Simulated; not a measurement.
Crystal: TiPd.

```
Pd Ti
1.0
     3.18000    0.00000    0.00000
     0.00000    3.18000    0.00000
     0.00000    0.00000    3.18000
Pd Ti
1 1
Direct
  0.00000 0.00000 0.00000
  0.50000 0.50000 0.50000
```

| Quantity | Value |
| --- | --- |
| Program | unnamed code |
| Task | relaxation of cell and atoms |
| Functional | PBEsol |
| Dispersion | D3(BJ) |
| Potentials or basis | all-electron LAPW, scalar-relativistic |
| Basis error allowed | 0.001 eV/atom |
| k mesh | 8 × 8 × 8 |
| Occupations | fermi-dirac, width 0.05 eV |
| Spin | no spin polarisation |

At the start: volume 16.08 Å³/atom.

How do energy, volume and symmetry change on relaxing?

Over 6 steps the energy falls by 56.4 meV/atom and the volume is 14.79 Å³/atom (-8.0 %); space group Pm-3m (No. 221, to 0.05 Å).

The path:
```
step  energy change (eV)  largest force (eV/Å)  volume (Å³)
   1              0.0000                0.0000        32.16
   2             -0.0320                0.0000        27.68
   3             -0.1112                0.0000        29.87
   4             -0.1128                0.0000        29.61
   5             -0.1128                0.0000        29.58
   6             -0.1128                0.0000        29.58
```

Final structure:
```xyz
2
Lattice="3.0928 0.0000 0.0000 0.0000 3.0928 0.0000 0.0000 0.0000 3.0928" Properties=species:S:1:pos:R:3 pbc="T T T"
Pd    0.0000    0.0000    0.0000
Ti    1.5464    1.5464    1.5464
```

Run time: the PBEsol+D3(BJ) cell relaxation behind this (2 atoms in its input) took 56 s (wall time) on one thread of Intel Xeon at 2.5 GHz (Skylake/Cascade Lake), with a peak memory of 0.35 GiB. The command was `dft run input.yaml --threads 1 --pin off --max-ram 3072MiB --backend cpu --events-out ev --progress --plain --runs-dir out`. The host was shared with other jobs. The program was a development build.
